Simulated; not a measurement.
Here is an input file for NaMgF3, space group Pm-3m. Write the same calculation for the Python package.

```yaml
crystal:
  lattice:
    - [3.876, 0.0, 0.0]
    - [0.0, 3.876, 0.0]
    - [0.0, 0.0, 3.876]
  atoms:
    - { symbol: Na, position: [0.0, 0.0, 0.0] }
    - { symbol: Mg, position: [0.5, 0.5, 0.5] }
    - { symbol: F, position: [0.5, 0.5, 0.0] }
    - { symbol: F, position: [0.0, 0.5, 0.5] }
    - { symbol: F, position: [0.5, 0.0, 0.5] }
kpoints:
  mp_grid: { grid: [4, 4, 4] }
hamiltonian:
  xc: pbe
scf:
  occupations: { method: fixed }
output:
  write_density: true
  write_potential: true
  volumetric_format: npy
  elf: true
  bader: true
  stress: true
  eigenvalues: true
```

Launched from the shell:
```console
$ dft run input.yaml --threads 1 --pin off --max-ram 3072MiB --backend cpu --events-out ev --progress --plain --runs-dir out
Engine: dft, aarch64-unknown-linux-gnu
Pseudopotentials: kind: paw
Pseudopotential: Na, paw, valence charge 9, recommended cutoff 420 eV (normal), Na.paw
Pseudopotential: Mg, paw, valence charge 10, recommended cutoff 420 eV (normal), Mg.paw
Pseudopotential: F, paw, valence charge 7, recommended cutoff 420 eV (normal), F.paw
Functional definition: PBE
  parameter kappa = 0.804
  parameter beta = 0.06672455060314922
  exchange = pbe_x(kappa = kappa, mu = beta*pi^2/3)
  correlation = pbe_c(beta = beta)
Crystal: 5 atoms, lattice volume = 58.231 Å³
Basis set: ecut = 420 eV, 1141 PW (Γ)
Bands: 25, of which v1, the nominal top of the filled ones, is band 20 counted from 1 (19 counted from 0)
Symmetry: 48 space group operations
Space group: Pm-3m (ITA 221), of the structure as read, at distance tolerance 3.9e-5 Å
k-points: 10 of 64
Non-local potential: Na, projectors of the file, l = 0: 3, l = 1: 2, l = 2: 1
Non-local potential: Mg, projectors of the file, l = 0: 3, l = 1: 2, l = 2: 1
Non-local potential: F, projectors of the file, l = 0: 2, l = 1: 2, l = 2: 1
PAW form: soft (Blöchl's): semilocal exchange-correlation on the pseudo side does not see the compensation charge
PAW one-centre angular grid: Na, 110 points (default); XC on 64 Gauss nodes
PAW one-centre angular grid: Mg, 110 points (default); XC on 64 Gauss nodes
PAW one-centre angular grid: F, 110 points (default); XC on 64 Gauss nodes
Initial density: superposition of atomic densities (neutral atoms: chi_scale 0, normalization atom), corrected by the library's trained network
Initial wavefunctions: pseudopotential atomic-orbital guess
Functional: x = pbe(κ = 0.804, μ = 0.2195149727645171), c = pbe(β = 0.06672455060314922)
SCF iter   1: F=—  HF=-5842.861117 eV  |F-HF|=—  |Δ(HF+E_count)|=         —  Δρ=6.22e-4  dr2=9.39e-5  ethr=1.77e-3  ⟨swp⟩=4.7  Hψ=991  notcnv=0  defer=21
preconditioner: auto → Resta (q_TF=auto, 2.563 Å⁻¹)  ε∞=2.5  [insulator: Δε(μ)=6.201 eV  Ē_g=21.576 eV  n_scr=18 (ndim 8)  ℏωp=26.7 eV  f_vac=0.116  ε∞_Penn≈2.5]
SCF iter   2: F=—  HF=-5842.860122 eV  |F-HF|=—  |Δ(HF+E_count)|=   9.94e-4  Δρ=2.79e-4  dr2=1.65e-5  ethr=2.35e-7  ⟨swp⟩=3.0  Hψ=598  notcnv=0  defer=25
SCF iter   3: F=—  HF=-5842.860208 eV  |F-HF|=—  |Δ(HF+E_count)|=   8.51e-5  Δρ=1.44e-4  dr2=5.86e-6  ethr=4.14e-8  ⟨swp⟩=2.8  Hψ=460  notcnv=0  defer=25
SCF iter   4: F=—  HF=-5842.860242 eV  |F-HF|=—  |Δ(HF+E_count)|=   3.46e-5  Δρ=3.68e-5  dr2=5.40e-7  ethr=1.46e-8  ⟨swp⟩=2.0  Hψ=416  notcnv=0  defer=28
iter 5 did not close the SCF: its close was put off for the readings that it lacked (scf_convergence_deferred on its scf_iter line)
SCF iter   5: F=-5842.860243 eV  HF=-5842.860243 eV  |F-HF|=5.49e-9  |Δ(HF+E_count)|=   9.01e-7  Δρ=1.03e-5  dr2=4.31e-8  ethr=1.35e-9  ⟨swp⟩=2.0  Hψ=390  notcnv=0  defer=28
SCF iter   6: F=-5842.860243 eV  HF=-5842.860243 eV  |F-HF|=9.36e-10  |Δ(HF+E_count)|=   1.59e-8  Δρ=1.28e-6  dr2=5.42e-10  ethr=1.08e-10  ⟨swp⟩=10.3  Hψ=1785  notcnv=0
SCF 1 converged in 6 iterations: F = -5842.860243 eV  dr2 = 5.42e-10
  greatest PAW one-centre occupation: 1.000 electrons in one spin orbital (limit 2), on the Mg atom at site 1 (counted from 0), in its partial waves of l = 0
SCF converged after 6 iterations
Free energy (F): -5842.860243 eV
Harris-Foulkes:  -5842.860243 eV  (|F-HF|=9.36e-10)
Internal energy: -5842.860243 eV  (E = F + TS)
E sigma→0 (E₀):  -5842.860243 eV
Fermi energy:    2.024671 eV
--- Per-component energies (eV) ---
  E_band       = -645.322001
  E_kinetic    = 823.614285
  E_local      = -4424.738806  (includes V_loc(G=0)·N_el)
  E_nonlocal   = 430.363264
  E_hartree    = 1594.822358
  E_xc         = -310.874904
  E_vxc        = -398.890695  (∫ρ·V_xc dr)
  E_paw        = -1157.245743  (= ΣΔE_a)
  E_vpaw       = -265.321575  (= ΣTr[D̂ρ^β])
  E_aug_tail   = 0.006095  (compensation charges beyond the density's cutoff)
  E_ewald      = -2798.806793
  E_smearing   = -0.000000  (= −TS)
  E_closure    = -0.000000  (closes the sum)
  Σ components = -5842.860243   (vs F -5842.860243, Δ=0.00e0)
--- Stress (GPa, compression-positive) ---
        4.784529      -0.000000       0.000000
        0.000000       4.784529       0.000000
        0.000000       0.000000       4.784529
  P = ⅓ Tr σ = 4.7845 GPa (47.845 kbar)
--- Band table (eV; the first three rows and the last of 10) ---
  k-point 0: bands = ["-68.3050", "-46.2356", "-35.0735", "-35.0735", "-35.0735", "-18.4159", "-18.1412", "-18.1412", "-18.1412", "-17.5635", "-17.5635", "-0.7365", "-0.7365", "-0.7365", "1.3321", "1.3321", "1.3321", "1.5694", "1.5694", "1.5694", "8.2353", "15.7909", "15.7909", "16.0364", "17.9680"]
  k-point 1: bands = ["-68.3050", "-46.2354", "-35.0791", "-35.0733", "-35.0733", "-18.4062", "-18.1403", "-18.1403", "-18.0557", "-17.6211", "-17.5586", "-0.6247", "-0.5814", "-0.5814", "0.9746", "1.1704", "1.1704", "1.2224", "1.5030", "1.5030", "9.2411", "14.0342", "16.5030", "16.6838", "17.5268"]
  k-point 2: bands = ["-68.3049", "-46.2352", "-35.0848", "-35.0732", "-35.0732", "-18.4106", "-18.1394", "-18.1394", "-17.8655", "-17.7694", "-17.5536", "-0.3771", "-0.3771", "-0.2988", "0.2189", "0.9159", "0.9159", "1.1161", "1.4822", "1.4822", "11.2485", "11.7201", "17.2730", "17.2730", "17.3705"]
  k-point 9: bands = ["-68.3048", "-46.2345", "-35.0842", "-35.0842", "-35.0842", "-18.1520", "-18.1520", "-18.1520", "-17.7405", "-17.7405", "-17.7405", "-2.1077", "-0.3638", "-0.3638", "-0.3638", "0.8309", "0.8309", "2.0247", "2.0247", "2.0247", "12.5906", "15.3076", "15.3076", "15.3076", "15.5925"]
--- Bader charges: 5 sites ---
  site symbol  charge [e]  shift [e]
     0     Na      0.9146     0.0000
     1     Mg      1.7659     0.0072
     2      F     -0.8935     0.0024
     3      F     -0.8935     0.0024
     4      F     -0.8935     0.0024
  estimated error of the sums over rays = 1.4e-4 e
```

Script `run_scf.py`:
```python
from pathlib import Path
import warnings

import dft
import numpy as np
from pymatgen.core import Lattice, Structure
from pymatgen.io.ase import AseAtomsAdaptor

warnings.simplefilter("ignore", dft.DeckWarning)

pmg_structure = Structure(
    Lattice([(3.876, 0.0, 0.0), (0.0, 3.876, 0.0), (0.0, 0.0, 3.876)]),
    ["Na", "Mg", "F", "F", "F"],
    [
        (0.0, 0.0, 0.0),
        (0.5, 0.5, 0.5),
        (0.5, 0.5, 0.0),
        (0.0, 0.5, 0.5),
        (0.5, 0.0, 0.5),
    ],
)
cell = dft.Crystal.from_ase(AseAtomsAdaptor.get_atoms(pmg_structure))

calc = cell.calculation()
calc = calc.functional("PBE")
calc = calc.kpoints(4, 4, 4).occupations("fixed")
calc = calc.bader_charges()
calc = calc.stress()
calc = calc.band_table()
calc = calc.density()
calc = calc.potential()
calc = calc.electron_localization_function()
calc = calc.output_files(volumetric_format="npy")
outcome = calc.run()
report = outcome.report

print(f"free energy      {report['free_energy_ev']:.5f} eV")
print(f"per atom         {report['free_energy_ev'] / len(outcome.lattice.sites):.5f} eV")
print(f"SCF iterations   {report['n_iterations']}  (converged: {report['converged']})")

charges = outcome.bader_charges()
for atom in charges.atoms:
    print(f"Bader charge {atom.symbol:2s} {atom.partial_charge_e:+.3f} e")

print("energy terms (eV)")
for term, value in report["components"].items():
    if abs(value) > 1e-9:
        print(f"  {term:26s} {value:16.5f}")

print("pressure by term (GPa)")
for term, tensor in report["stress_terms_gpa"].items():
    print(f"  {term:28s} {np.trace(np.array(tensor)) / 3:12.3f}")
print(f"  {'total':28s} {np.trace(np.array(report['stress_gpa'])) / 3:12.3f}")

print("band  energy (eV)  occupation, at k =", report["kpoints_frac"][0])
for band, (e, occ) in enumerate(zip(report["eigenvalues_ev"][0], report["occupations"][0]), start=1):
    print(f"{band:4d} {e:12.4f} {occ:9.4f}")

folder = Path(outcome.write_results("fields"))
for name in sorted(p.name for p in folder.glob("*.npy")):
    field = np.load(folder / name)
    print(f"{name:16s} {str(field.shape):16s} min {field.min():10.4f}  mean {field.mean():10.4f}  max {field.max():10.4f}")
```

Output of `python run_scf.py`:
```text
free energy      -5842.86024 eV
per atom         -1168.57205 eV
SCF iterations   6  (converged: True)
Bader charge Na +0.915 e
Bader charge Mg +1.766 e
Bader charge F  -0.893 e
Bader charge F  -0.893 e
Bader charge F  -0.893 e
energy terms (eV)
  e_band                           -645.32200
  e_kinetic                         823.61428
  e_local                         -4424.73881
  e_nonlocal                        430.36326
  e_hartree                        1594.82236
  e_xc                             -310.87490
  e_vxc                            -398.89070
  e_paw                           -1157.24574
  e_vpaw                           -265.32157
  e_augmentation_tail                 0.00610
  e_ewald                         -2798.80679
pressure by term (GPa)
  kinetic                          1510.747
  hartree                          1462.683
  ewald                           -2566.911
  local_pseudopotential            -395.352
  nonlocal_pseudopotential         -414.294
  augmentation                      676.328
  nlcc                              -11.075
  hubbard                             0.000
  exx                                 0.000
  electric_field                      0.000
  mag_constraint                      0.000
  xc                               -257.935
  dispersion                          0.000
  external_charges                    0.000
  augmentation_tail                   0.016
  scf_correction                      0.000
  pulay_correction                    0.578
  total                               4.785
band  energy (eV)  occupation, at k = [0.0, 0.0, 0.0]
   1     -68.3050    2.0000
   2     -46.2356    2.0000
   3     -35.0735    2.0000
   4     -35.0735    2.0000
   5     -35.0735    2.0000
   6     -18.4159    2.0000
   7     -18.1412    2.0000
   8     -18.1412    2.0000
   9     -18.1412    2.0000
  10     -17.5635    2.0000
  11     -17.5635    2.0000
  12      -0.7365    2.0000
  13      -0.7365    2.0000
  14      -0.7365    2.0000
  15       1.3321    2.0000
  16       1.3321    2.0000
  17       1.3321    2.0000
  18       1.5694    2.0000
  19       1.5694    2.0000
  20       1.5694    2.0000
  21       8.2353    0.0000
  22      15.7909    0.0000
  23      15.7909    0.0000
  24      16.0364    0.0000
  25      17.9680    0.0000
elf.npy          (27, 27, 27)     min     0.0041  mean     0.2564  max     0.8196
rho.npy          (27, 27, 27)     min     0.0161  mean     0.6869  max    28.1349
v_es.npy         (27, 27, 27)     min   -90.7264  mean     2.2767  max     9.6363
v_tot.npy        (27, 27, 27)     min  -111.9991  mean    -6.7703  max     5.8166
```

Reading the output:
- Total energies depend on the potentials; only differences at equal settings carry meaning.
- The energy terms are those on the plane-wave grid, with the one-centre PAW part apart; e_band, e_vxc and e_vpaw aren't summands of the total.
- Of the deposited cell: it was measured well above room temperature.
- Pressure is positive in compression.
- Grid values close to the nuclei reflect the PAW or pseudopotential construction, not the all-electron fields.
- The structure is a deposited one; some such entries were measured under pressure or heat, so a shift against it needn't be the functional's error alone.
- Levels are Kohn-Sham eigenvalues on this mesh.

(Lines on the test bed's own set-up are left out of the output.)

Run times: 3 timed runs behind this (inputs of 5 atoms) took 20 to 21 s of wall time each, on one thread (processor not recorded). The program was a development build.
